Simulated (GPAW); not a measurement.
# ZrC (Fm-3m) in GPAW: notebook

One crystal, ZrC, is run at these levels: PBEsol; tasks: relaxation of cell and atoms.

Everything below comes from runs of GPAW 26.7.0. Logs are shortened: lines on timing, memory, paths and dates and some standing lists are left out, and cuts for length are marked. The log counts tension as positive stress, the text compression.

## Step 1: Starting point

Symmetry: Fm-3m, No. 225, cubic system. The conventional cell has a = 4.730 Å, b = 4.730 Å, c = 4.730 Å, α = 90.00°, β = 90.00°, γ = 90.00°. Zr (site symmetry m-3m) is surrounded by 6 C at 2.37 Å. C (site symmetry m-3m) has 6 Zr at 2.37 Å as nearest neighbours.

## Step 2: Relaxation of cell and atoms, PBEsol

File run.py:

```python
from ase.filters import FrechetCellFilter
from ase.io import read, write
from ase.optimize import BFGS
from gpaw import GPAW, PW, setup_paths

setup_paths.insert(0, '.')

atoms = read('POSCAR')

calc = GPAW(mode=PW(800),
            xc='PBEsol',
            kpts={'size': (10, 10, 10), 'gamma': True},
            occupations={'name': 'fermi-dirac', 'width': 0.05},
            nbands=18,
            convergence={'density': 1e-05, 'forces': 0.0001},
            maxiter=150,
            txt='gpaw.txt')
atoms.calc = calc
opt = BFGS(FrechetCellFilter(atoms), trajectory='relax.traj', logfile='-')
done = opt.run(fmax=0.02, steps=60)
calc.write('gs.gpw')
write('result.traj', atoms)
print('Converged:', done)
print('Cell:', atoms.cell.cellpar().round(4))
print('Volume:', round(atoms.get_volume(), 4))
print(atoms.get_scaled_positions().round(5))
```

File POSCAR:

```
ZrC
1.0
    0.0000000000      2.3650000000      2.3650000000
    2.3650000000      0.0000000000      2.3650000000
    2.3650000000      2.3650000000      0.0000000000
Zr C
1 1
Direct
    0.5000000000      0.5000000000      0.5000000000
    0.0000000000      0.0000000000      0.0000000000
```

Potentials or basis: PAW data sets generated in the run's folder for this functional, pw.

Command:

```console
$ gpaw-setup -f PBEsol C Zr
$ OMP_NUM_THREADS=1 python run.py
```

gpaw.txt:

```text
__  _  _
 | _ |_)|_||  |
 |__||  | ||/\| - 26.7.0

Input parameters:
  mode=PW(ecut=800.0),
  convergence={'density': 1e-05, 'forces': 0.0001},
  kpts=MonkhorstPack(size=(10, 10, 10), gamma=True),
  maxiter=150,
  nbands=18,
  occupations=Occupations(name='fermi-dirac', width=0.05),
  xc=XC(name='PBEsol')

Diagonalizing LCAO Hamiltonian
Converting LCAO to pw mode

               Zr

       C

Atoms  # Å, Bohr magnetons
|   | symbol |        x |        y |        z |    initial magnetic moments |
|---|--------|----------|----------|----------|-----------------------------|
| 0 |     Zr | 2.365000 | 2.365000 | 2.365000 | ( 0.0000,  0.0000,  0.0000) |
| 1 |      C | 0.000000 | 0.000000 | 0.000000 | ( 0.0000,  0.0000,  0.0000) |

Unit cell  # Å
| periodic |        x |        y |        z |  lengths |    angles |
|----------|----------|----------|----------|----------|-----------|
|      yes | 0.000000 | 2.365000 | 2.365000 | 3.344615 | 60.000000 |
|      yes | 2.365000 | 0.000000 | 2.365000 | 3.344615 | 60.000000 |
|      yes | 2.365000 | 2.365000 | 0.000000 | 3.344615 | 60.000000 |
[... 258 lines left out ...]
       C

Atoms  # Å, Bohr magnetons
|   | symbol |         x |        y |        z |    initial magnetic moments |
|---|--------|-----------|----------|----------|-----------------------------|
| 0 |     Zr |  2.352046 | 2.352046 | 2.352046 | ( 0.0000,  0.0000,  0.0000) |
| 1 |      C | -0.000000 | 0.000000 | 0.000000 | ( 0.0000,  0.0000,  0.0000) |

Unit cell  # Å
| periodic |        x |         y |         z |  lengths |    angles |
|----------|----------|-----------|-----------|----------|-----------|
|      yes | 0.000000 |  2.352046 |  2.352046 | 3.326295 | 60.000000 |
|      yes | 2.352046 | -0.000000 |  2.352046 | 3.326295 | 60.000000 |
|      yes | 2.352046 |  2.352046 | -0.000000 | 3.326295 | 60.000000 |

Number of symmetries: 48
Symmetry operations  # r_c * U_cc + t_c -> r_c
|    | kind |            matrix            |
|----|------|------------------------------|
|  0 |  σ   |  1, 0, 0,  1, 0,-1,  1,-1, 0 |
|  1 |  C2  |  1, 0, 0,  1,-1, 0,  1, 0,-1 |
|  2 |  E   |  1, 0, 0,  0, 1, 0,  0, 0, 1 |
|  3 |  σ   |  1, 0, 0,  0, 0, 1,  0, 1, 0 |
|  4 |  C4  |  1, 0,-1,  1, 0, 0,  1,-1, 0 |
|  5 |  S6  |  1, 0,-1,  1,-1, 0,  1, 0, 0 |
|  6 |  σ   |  1, 0,-1,  0, 1,-1,  0, 0,-1 |
|  7 |  C3  |  1, 0,-1,  0, 0,-1,  0, 1,-1 |
|  8 |  S6  |  1,-1, 0,  1, 0, 0,  1, 0,-1 |
[... 173 lines left out ...]
SCF iterations
|iter     | |      energy | eigst |  dens |force |
|---------|-|-------------|-------|-------|------|
|iter:   1| |  -19.481519 | -1.34 |       |      |
|iter:   2| |  -19.480464 | -3.65 | -2.11 |      |
|iter:   3| |  -19.475106c| -3.31 | -2.14 |      |
|iter:   4| |  -19.475263c| -4.81 | -2.99 |      |
|iter:   5| |  -19.475347c| -5.40 | -3.40 |      |
|iter:   6| |  -19.475346c| -6.99 | -3.95 |      |
|iter:   7| |  -19.475346c| -7.94c| -4.34 |      |
|iter:   8| |  -19.475346c| -9.06c| -4.98 |      |
|iter:   9| |  -19.475346c|-10.55c| -6.23c|      |
|iter:  10| |  -19.475346c|-10.53c| -6.59c|-25.77c|

Converged in 10 steps
Energy contributions relative to reference atoms: (reference = -98860.812846)

Energy contributions:
  Kinetic:          10.679713
  Coulomb:         -13.063526
  Zero:              0.368891
  External:          0.000000
  Xc:              -17.459126
  Entropy:          -0.002595
  Spinorbit:         0.000000
  ----------------------------
  Free energy:     -19.476644
  Extrapolated:    -19.475346
[... 43 lines left out ...]
       C

Atoms  # Å, Bohr magnetons
|   | symbol |         x |         y |        z |    initial magnetic moments |
|---|--------|-----------|-----------|----------|-----------------------------|
| 0 |     Zr |  2.330470 |  2.330470 | 2.330470 | ( 0.0000,  0.0000,  0.0000) |
| 1 |      C | -0.000000 | -0.000000 | 0.000000 | ( 0.0000,  0.0000,  0.0000) |

Unit cell  # Å
| periodic |        x |        y |        z |  lengths |    angles |
|----------|----------|----------|----------|----------|-----------|
|      yes | 0.000000 | 2.330470 | 2.330470 | 3.295782 | 60.000000 |
|      yes | 2.330470 | 0.000000 | 2.330470 | 3.295782 | 60.000000 |
|      yes | 2.330470 | 2.330470 | 0.000000 | 3.295782 | 60.000000 |
[... 240 lines left out ...]
Stress tensor  # eV/Ang^3
|         x |         y |         z |
|-----------|-----------|-----------|
| -0.001779 | -0.000000 | -0.000000 |
| -0.000000 | -0.001779 | -0.000000 |
| -0.000000 | -0.000000 | -0.001779 |

Forces  # eV/Ang
|       x |        y |        z |
|---------|----------|----------|
| 0.00000 |  0.00000 |  0.00000 |  # Zr   0
| 0.00000 | -0.00000 | -0.00000 |  # C    1

Interpolating wave functions to new cell

               Zr

       C

Atoms  # Å, Bohr magnetons
|   | symbol |         x |         y |        z |    initial magnetic moments |
|---|--------|-----------|-----------|----------|-----------------------------|
| 0 |     Zr |  2.331429 |  2.331429 | 2.331429 | ( 0.0000,  0.0000,  0.0000) |
| 1 |      C | -0.000000 | -0.000000 | 0.000000 | ( 0.0000,  0.0000,  0.0000) |

Unit cell  # Å
| periodic |        x |        y |        z |  lengths |    angles |
|----------|----------|----------|----------|----------|-----------|
|      yes | 0.000000 | 2.331429 | 2.331429 | 3.297138 | 60.000000 |
|      yes | 2.331429 | 0.000000 | 2.331429 | 3.297138 | 60.000000 |
|      yes | 2.331429 | 2.331429 | 0.000000 | 3.297138 | 60.000000 |
[... 239 lines left out ...]
Stress tensor  # eV/Ang^3
|         x |         y |         z |
|-----------|-----------|-----------|
|  0.000048 | -0.000000 | -0.000000 |
| -0.000000 |  0.000048 |  0.000000 |
| -0.000000 |  0.000000 |  0.000048 |

Forces  # eV/Ang
|        x |       y |        z |
|----------|---------|----------|
| -0.00000 | 0.00000 |  0.00000 |  # Zr   0
|  0.00000 | 0.00000 | -0.00000 |  # C    1

# Writing to gs.gpw (mode='')
```

stdout:

```text
Step          Energy          fmax
BFGS:    0      -19.456521        0.768967
BFGS:    1      -19.476644        0.481805
BFGS:    2      -19.488584        0.022515
BFGS:    3      -19.488688        0.000608
Converged: True
Cell: [ 3.2971  3.2971  3.2971 60.     60.     60.    ]
Volume: 25.3452
[[0.5 0.5 0.5]
 [0.  0.  0. ]]
```

Run time: 1.7 min. Hardware: 1 thread of Arm Neoverse V1, shared host; peak memory 0.25 GiB.

Results:

| Item | Value |
| --- | --- |
| Free energy | -19.4887 eV |
| Relaxed volume | 12.67 Å³/atom |
| Relaxed cell | a = 3.297 Å, b = 3.297 Å, c = 3.297 Å, α = 60.00°, β = 60.00°, γ = 60.00° |
| Space group after relaxing (to 0.05 Å) | Fm-3m (No. 225) |
| Energy gained by relaxing | 16.1 meV/atom |
| Ionic steps | 4 |
| Pressure after relaxing | 0.0 GPa |
| Band gap on the k mesh | none (metal or under the smearing width) |

The path:
| step | energy change (eV) | largest force (eV/Å) | pressure (GPa) | volume (Å³) |
| --- | --- | --- | --- | --- |
| 1 | 0.0000 | 0.0000 | -9.31 | 26.46 |
| 2 | -0.0202 | 0.0000 | -5.93 | 26.02 |
| 3 | -0.0321 | 0.0000 | 0.28 | 25.31 |
| 4 | -0.0322 | 0.0000 | -0.01 | 25.35 |

Final structure:
```xyz
2
Lattice="0.0000 2.3314 2.3314 2.3314 0.0000 2.3314 2.3314 2.3314 0.0000" Properties=species:S:1:pos:R:3 pbc="T T T"
Zr    2.3314    2.3314    2.3314
C     0.0000    0.0000    0.0000
```

Levels at points of the mesh, in eV from the Fermi level:
```
           k point  band 4  band 5  band 6  band 7  band 8  band 9  band 10  band 11  band 12  band 13
(0.00, 0.00, 0.00)  -25.64  -11.38    0.95    0.95    0.95    1.05     1.05     1.05     2.86     2.86
(0.50, 0.50, 0.00)  -25.95  -10.19   -2.04   -1.90    0.08    0.08     4.58     5.83     5.83     8.33
(0.50, 0.50, 0.50)  -25.72   -8.15   -5.43   -3.02   -3.02    4.61     4.61     5.46     6.57    10.45
```

Caveat: the real-space grid changes only in steps as the cell moves.

## Step 3: Relaxation of cell and atoms, PBEsol, target pressure 2 GPa, at which the enthalpy is minimised

Changes to run.py since step 2:

```diff
@@ -3,2 +3,3 @@
 from ase.optimize import BFGS
+from ase.units import GPa
 from gpaw import GPAW, PW, setup_paths
@@ -18,3 +19,3 @@
 atoms.calc = calc
-opt = BFGS(FrechetCellFilter(atoms), trajectory='relax.traj', logfile='-')
+opt = BFGS(FrechetCellFilter(atoms, scalar_pressure=2 * GPa), trajectory='relax.traj', logfile='-')
 done = opt.run(fmax=0.02, steps=60)
```

POSCAR is that of step 2.

Potentials or basis: PAW data sets generated in the run's folder for this functional, pw.

Command:

```console
$ gpaw-setup -f PBEsol C Zr
$ OMP_NUM_THREADS=1 python run.py
```

Run time: 1.8 min. Hardware: 1 thread of Arm Neoverse V1, shared host; peak memory 0.25 GiB.

The run converged. Its results:

```yaml
Free_energy: -19.4872 eV
Relaxed_volume: 12.57 Å³/atom
Relaxed_cell: a = 3.288 Å, b = 3.288 Å, c = 3.288 Å, α = 60.00°, β = 60.00°, γ = 60.00°
Space_group_after_relaxing_to_0.05_Å: Fm-3m (No. 225)
Energy_change_on_relaxing_the_enthalpy_is_what_falls: -15.4 meV/atom
Ionic_steps: 4
Pressure_after_relaxing: 2.0 GPa
Band_gap_on_the_k_mesh: none (metal or under the smearing width)
```

Step by step:
```tsv
step	energy change (eV)	largest force (eV/Å)	pressure (GPa)	volume (Å³)
1	0.0000	0.0000	-9.31	26.46
2	-0.0232	0.0000	-5.18	25.93
3	-0.0301	0.0000	2.41	25.09
4	-0.0307	0.0000	1.99	25.14
```

Final structure:
```
Zr C
1.0
     0.00000    2.32499    2.32499
     2.32499    0.00000    2.32499
     2.32499    2.32499    0.00000
Zr C
1 1
Direct
  0.50000 0.50000 0.50000
  0.00000 0.00000 0.00000
```

Levels at points of the mesh, in eV from the Fermi level:
| k point | band 5 | band 6 | band 7 | band 8 | band 9 | band 10 | band 11 | band 12 |
| --- | --- | --- | --- | --- | --- | --- | --- | --- |
| (0.00, 0.00, 0.00) | -11.41 | 0.95 | 0.95 | 0.95 | 1.05 | 1.05 | 1.05 | 2.89 |
| (0.50, 0.50, 0.00) | -10.23 | -2.02 | -1.92 | 0.09 | 0.09 | 4.62 | 5.89 | 5.89 |
| (0.50, 0.50, 0.50) | -8.13 | -5.47 | -3.05 | -3.05 | 4.65 | 4.65 | 5.52 | 6.61 |

Caveat: the real-space grid changes only in steps as the cell moves.

## Step 4: Relaxation of cell and atoms, PBEsol, target pressure 5 GPa, at which the enthalpy is minimised

Changes to run.py since step 3:

```diff
@@ -1,3 +1,4 @@
+from ase import Atoms
 from ase.filters import FrechetCellFilter
-from ase.io import read, write
+from ase.io import write
 from ase.optimize import BFGS
@@ -8,3 +9,9 @@
 
-atoms = read('POSCAR')
+atoms = Atoms(['Zr', 'C'],
+              cell=[[0.0, 2.365, 2.365],
+                    [2.365, 0.0, 2.365],
+                    [2.365, 2.365, 0.0]],
+              scaled_positions=[[0.5, 0.5, 0.5],
+                                [0.0, 0.0, 0.0]],
+              pbc=True)
 
@@ -19,3 +26,3 @@
 atoms.calc = calc
-opt = BFGS(FrechetCellFilter(atoms, scalar_pressure=2 * GPa), trajectory='relax.traj', logfile='-')
+opt = BFGS(FrechetCellFilter(atoms, scalar_pressure=5 * GPa), trajectory='relax.traj', logfile='-')
 done = opt.run(fmax=0.02, steps=60)
```

Command:

```console
$ gpaw-setup -f PBEsol C Zr
$ OMP_NUM_THREADS=1 python run.py
```

Wall time 1.8 min (1 thread of Arm Neoverse V1, shared host); peak memory 0.25 GiB.

The run converged. Its results:

| Item | Value |
| --- | --- |
| Free energy | -19.4803 eV |
| Relaxed volume | 12.42 Å³/atom |
| Relaxed cell | a = 3.275 Å, b = 3.275 Å, c = 3.275 Å, α = 60.00°, β = 60.00°, γ = 60.00° |
| Space group after relaxing (to 0.05 Å) | Fm-3m (No. 225) |
| Energy change on relaxing (the enthalpy is what falls) | -11.9 meV/atom |
| Ionic steps | 4 |
| Pressure after relaxing | 5.0 GPa |
| Band gap on the k mesh | none (metal or under the smearing width) |

The path:
```tsv
step	energy change (eV)	largest force (eV/Å)	pressure (GPa)	volume (Å³)
1	0.0000	0.0000	-9.31	26.46
2	-0.0271	0.0000	-4.02	25.79
3	-0.0217	0.0000	5.63	24.77
4	-0.0239	0.0000	4.98	24.84
```

Final structure:
```
CELL_PARAMETERS angstrom
0.00000 2.31576 2.31576
2.31576 0.00000 2.31576
2.31576 2.31576 0.00000
ATOMIC_POSITIONS crystal
Zr 0.50000 0.50000 0.50000
C 0.00000 0.00000 0.00000
```

Levels at points of the mesh, in eV from the Fermi level:
```tsv
k point	band 5	band 6	band 7	band 8	band 9	band 10	band 11	band 12
(0.00, 0.00, 0.00)	-11.45	0.95	0.95	0.95	1.05	1.05	1.05	2.92
(0.50, 0.50, 0.00)	-10.28	-2.00	-1.97	0.10	0.10	4.69	5.98	5.98
(0.50, 0.50, 0.50)	-8.11	-5.51	-3.09	-3.09	4.72	4.72	5.59	6.66
```

Caveat: the real-space grid changes only in steps as the cell moves.

## Step 5: Overview

| cell | target pressure | gap on the mesh (eV) | pressure (GPa) |
| --- | --- | --- | --- |
| relaxed | - | none | 0.0 |
| relaxed to 2 GPa | 2 GPa | none | 2.0 |
| relaxed to 5 GPa | 5 GPa | none | 5.0 |

Alike in all rows: task relaxation of cell and atoms; level PBEsol; potentials or basis PAW data sets generated in the run's folder for this functional, pw; no spin polarisation; k mesh 10 × 10 × 10; cutoff (eV) 800; smearing fermi-dirac 0.05 eV.

Caveats: the real-space grid changes only in steps as the cell moves.

Absolute energies hang on the potentials; compare differences alone.
